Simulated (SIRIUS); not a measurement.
# TaRu (Cmmm) in SIRIUS: reference runs, part 2 of 2

SIRIUS 7.12.0. Earlier steps stand in the parts before.

### Step 3. Single point, PBEsol (atoms moved at random, drawn with an rms of 0.05 Å)

sirius.json reads:

```json
{
  "control": {
    "processing_unit": "cpu",
    "verbosity": 2,
    "num_bands_to_print": 23,
    "print_forces": true,
    "print_stress": true
  },
  "parameters": {
    "electronic_structure_method": "pseudopotential",
    "xc_functionals": ["XC_GGA_X_PBE_SOL", "XC_GGA_C_PBE_SOL"],
    "gk_cutoff": 9.2,
    "pw_cutoff": 18.4,
    "ngridk": [10, 10, 7],
    "shiftk": [0, 0, 0],
    "smearing": "fermi_dirac",
    "smearing_width": 0.0018374661,
    "num_bands": 23,
    "num_mag_dims": 0,
    "num_dft_iter": 100,
    "energy_tol": 1e-08,
    "density_tol": 1e-06
  },
  "iterative_solver": {
    "type": "davidson",
    "min_tolerance": 1e-10
  },
  "mixer": {
    "type": "anderson",
    "beta": 0.7,
    "max_history": 8
  },
  "settings": {
    "tol_ne": 1e-10,
    "pseudo_grid_cutoff": 6.5
  },
  "unit_cell": {
    "lattice_vectors": [
      [3.125837556718, -4.425007259863, 0.0],
      [3.125837556718, 4.425007259863, 0.0],
      [0.0, 0.0, 7.865839484843]
    ],
    "atom_coordinate_units": "lattice",
    "atom_types": ["Ta", "Ru"],
    "atom_files": {
      "Ta": "Ta.json",
      "Ru": "Ru.json"
    },
    "atoms": {
      "Ta": [
        [0.508285, 0.509398, 0.495954]
      ],
      "Ru": [
        [0.010428, -0.022121, -0.013838]
      ]
    }
  }
}
```

Potentials or basis: PseudoDojo 0.4.1 PBEsol standard (scalar relativistic).

The run is started by

```bash
upf_to_json Ta.upf
upf_to_json Ru.upf
OMP_NUM_THREADS=1 sirius.scf --input=sirius.json --output=out.json --task=0
```

The log of the run:

```text
[info] SIRIUS version : 7.12.0
[info] number of MPI ranks           : 1
[info] MPI grid                      : 1 1
[info] maximum number of OMP threads : 1
[fft] FFT context for density and potential
[fft] =====================================
[fft]   comm size                             : 1
[fft]   plane wave cutoff                     : 18.4
[fft]   grid size                             : 36 36 50   total : 64800
[fft]   grid limits                           : -17 18   -17 18   -24 25
[fft]   number of G-vectors within the cutoff : 11407
[fft]   local number of G-vectors             : 11407
[fft]   number of G-shells                    : 3155
[fft] FFT context for coarse grid
[fft] =====================================
[fft]   comm size                             : 1
[fft]   plane wave cutoff                     : 18.4
[fft]   grid size                             : 36 36 50   total : 64800
[fft]   grid limits                           : -17 18   -17 18   -24 25
[fft]   number of G-vectors within the cutoff : 11407
[fft]   local number of G-vectors             : 11407
[fft]   number of G-shells                    : 3155
[unit cell] lattice vectors
[unit cell]   a1 :       3.1258375567     -4.4250072599      0.0000000000
[unit cell]   a2 :       3.1258375567      4.4250072599      0.0000000000
[unit cell]   a3 :       0.0000000000      0.0000000000      7.8658394848
[unit cell] reciprocal lattice vectors
[unit cell]   b1 :       1.0050402801     -0.7099632767      0.0000000000
[unit cell]   b2 :       1.0050402801      0.7099632767     -0.0000000000
[unit cell]   b3 :      -0.0000000000      0.0000000000      0.7987939900
[unit cell] unit cell volume :       217.59828482 [a.u.^3]
[unit cell] 1/sqrt(omega)    :         0.06779104
[unit cell] MT volume        :         0.00000000 ( 0.00%)
[unit cell] IT volume        :       217.59828482 (100.00%)
[unit cell] number of atom types : 2
[unit cell] type id : 0 symbol : Ta mt_radius :  14.310000 num_atoms : 1
[unit cell] type id : 1 symbol : Ru mt_radius :  15.830000 num_atoms : 1
[unit cell] total number of atoms : 2
[unit cell] number of symmetry classes : 2
[unit cell] number of PAW atoms : 0
[unit cell] atom id  type id  class id             position                      vector_field
[unit cell] ------------------------------------------------------------------------------------------
[unit cell]      0        0        0      0.50828   0.50940   0.49595      0.00000   0.00000   0.00000
[unit cell]      1        1        1      0.01043  -0.02212  -0.01384      0.00000   0.00000   0.00000
[unit cell] atom id         position (Cartesian, a.u.)
[unit cell] ---------------------------------------------
[unit cell]      0       3.181112    0.004925    3.901095
[unit cell]      1      -0.036550   -0.144030   -0.108847
[unit cell] class id : 0 atom id : 0
[unit cell] class id : 1 atom id : 1
[unit cell] minimum bond length:     4.908703
[unit cell] total number of pseudo wave-functions: 20
[... 312 lines left out ...]
[diagonalize] ik:  348   -1.918672   -1.744968   -0.822789   -0.820520   -0.812010   -0.526512   -0.514431   -0.502847    0.556098    0.569380    0.624145    0.639097    0.715538    0.738401    0.754458    0.797802    0.840716    0.887125    0.915945    0.985144    1.117002    1.173256    1.209866
[diagonalize] ik:  349   -1.918922   -1.745445   -0.820902   -0.820375   -0.811599   -0.519891   -0.515471   -0.502943    0.561287    0.583105    0.626660    0.642664    0.680986    0.697897    0.740444    0.789719    0.849689    0.875649    0.909009    0.962109    1.161950    1.213353    1.234022
[diagonalize] ik:  350   -1.919250   -1.746072   -0.820951   -0.817829   -0.810602   -0.517070   -0.511530   -0.502249    0.557709    0.597650    0.635546    0.636565    0.653987    0.664024    0.734679    0.776482    0.847164    0.862897    0.883861    0.932918    1.243394    1.266499    1.280542
[diagonalize] ik:  351   -1.919529   -1.746608   -0.821042   -0.815869   -0.809254   -0.518571   -0.505909   -0.499751    0.537708    0.583336    0.628147    0.653143    0.664338    0.672486    0.728391    0.761355    0.813929    0.860804    0.866929    0.897532    1.278031    1.311244    1.330598
[find] Charges and magnetic moments
[find] --------------------------------------------------------------------------------
[find] total charge          : 29.000000
[find] Energy
[find] --------------------------------------------------------------------------------
[find] valence_eval_sum               :      -6.98938556
[find] <rho|V^{XC}>                   :     -24.17362071
[find] <rho|E^{XC}>                   :     -31.65934953
[find] <mag|B^{XC}>                   :       0.00000000
[find] <rho|V^{H}>                    :      47.94846947
[find] one-electron contribution      :     -30.76423432 (Ha),     -61.52846864 (Ry)
[find] hartree contribution           :      23.97423473
[find] xc contribution                :     -31.65934953
[find] ewald contribution             :    -127.66232051
[find] PAW contribution               :       0.00000000
[find] smearing (-TS)                 :      -0.00073004
[find] SCF correction                 :       0.00000262
[find] Total energy                   :    -166.11166701 (Ha),    -332.22333402 (Ry)
[find] Free energy (E-TS)             :    -166.11239705 (Ha),    -332.22479411 (Ry)
[find] band gap (eV)                  :       0.00000000
[find] Efermi                         :       0.74804483
[find] iteration : 13, RMS (target) : 5.1694e-07 (1.0000e-06) , energy difference (target) : 5.8777e-09 (1.0000e-08)
[find] bands are converged : true
[find] iterative solver converged : false
[find] converged after 14 SCF iterations!
[find] Charges and magnetic moments
[find] --------------------------------------------------------------------------------
[find] total charge          : 29.000000
[find] Energy
[find] --------------------------------------------------------------------------------
[find] valence_eval_sum               :      -6.98938556
[find] <rho|V^{XC}>                   :     -24.17362071
[find] <rho|E^{XC}>                   :     -31.65934953
[find] <mag|B^{XC}>                   :       0.00000000
[find] <rho|V^{H}>                    :      47.94846947
[find] one-electron contribution      :     -30.76423432 (Ha),     -61.52846864 (Ry)
[find] hartree contribution           :      23.97423473
[find] xc contribution                :     -31.65934953
[find] ewald contribution             :    -127.66232051
[find] PAW contribution               :       0.00000000
[find] smearing (-TS)                 :      -0.00073004
[find] SCF correction                 :       0.00000262
[find] Total energy                   :    -166.11166701 (Ha),    -332.22333402 (Ry)
[find] Free energy (E-TS)             :    -166.11239705 (Ha),    -332.22479411 (Ry)
[find] band gap (eV)                  :       0.00000000
[find] Efermi                         :       0.74804483
[ground_state] === stress tensor components [kbar] ===
[ground_state] === stress_kin ===
[ground_state] -44842.042309   -0.070962    5.251233
[ground_state]    -0.070962-44849.432386   -5.763010
[ground_state]     5.251233   -5.763010-44661.877599
[ground_state] === stress_har ===
[ground_state] -11429.758188   44.166214  -26.213129
[ground_state]    44.166214-9902.874456   -4.609000
[ground_state]   -26.213129   -4.609000-11082.431932
[ground_state] === stress_ewald ===
[ground_state] 56732.727593   88.076548  -78.938231
[ground_state]    88.07654860661.478253   -6.360680
[ground_state]   -78.938231   -6.36068055215.364769
[ground_state] === stress_vloc ===
[ground_state] 12315.077306 -131.032526   96.733512
[ground_state]  -131.032526 6970.824029   14.667738
[ground_state]    96.733512   14.66773813257.845513
[ground_state] === stress_xc ===
[ground_state] -9985.373340    0.039697   -0.044948
[ground_state]     0.039697-9980.576467   -0.004446
[ground_state]    -0.044948   -0.004446-9986.586343
[ground_state] === stress_core ===
[ground_state] 20213.666860    0.034396   -0.132467
[ground_state]     0.03439620221.636262    0.101509
[ground_state]    -0.132467    0.10150920203.701872
[ground_state] === stress_nonloc ===
[ground_state] -22931.349402   -0.348772    1.186849
[ground_state]    -0.348772-23024.993440   -0.241013
[ground_state]     1.186849   -0.241013-22870.118002
[ground_state] === stress_us_nl ===
[ground_state] -22931.349402   -0.348772    1.186849
[ground_state]    -0.348772-23024.993440   -0.241013
[ground_state]     1.186849   -0.241013-22870.118002
[ground_state] === stress_total ===
[ground_state]    72.948521    0.864596   -2.157179
[ground_state]     0.864596   96.061796   -2.208902
[ground_state]    -2.157179   -2.208902   75.898277
[ground_state] ==== total Forces in Ha/bohr =====
[ground_state] atom:    0, force:      -0.0039337     -0.0055533     -0.0072146
[ground_state] atom:    1, force:       0.0039339      0.0055535      0.0072153
[ground_state] ==== ultrasoft contribution from Qij =====
[ground_state] atom:    0, force:       0.0000000      0.0000000      0.0000000
[ground_state] atom:    1, force:       0.0000000      0.0000000      0.0000000
[ground_state] ==== non-local contribution from Beta-projector =====
[ground_state] atom:    0, force:      -0.0005226     -0.0006846     -0.0015386
[ground_state] atom:    1, force:      -0.0205955     -0.0053438     -0.0155157
[ground_state] ==== contribution from local potential =====
[ground_state] atom:    0, force:       0.2078880      0.0346039      0.7246605
[ground_state] atom:    1, force:      -0.1873182     -0.0282307     -0.7076870
[ground_state] ==== contribution from core density =====
[ground_state] atom:    0, force:      -0.0010804     -0.0009421     -0.0012185
[ground_state] atom:    1, force:       0.0016288      0.0005975      0.0012997
[ground_state] ==== Ewald forces from ions =====
[ground_state] atom:    0, force:      -0.2102188     -0.0385304     -0.7291179
[ground_state] atom:    1, force:       0.2102188      0.0385304      0.7291179
[~DFT_ground_state] local op. applied: 246838
[~DFT_ground_state] evp. work count: 43811.4
[~DFT_ground_state] number of iterative solver steps: 10497
```

What came out:

| Quantity | Value |
| --- | --- |
| Free energy | -4520.1486 eV |
| Pressure | -8.2 GPa |
| Largest force | 0.510 eV/Å |
| Band gap on the k mesh | none (metal or under the smearing width) |

Forces on the atoms (eV/Å):
```
Ta  -0.202 -0.286 -0.371
Ru   0.202  0.286  0.371
```

The run has no spin-orbit coupling, so splittings on Ta are missing.
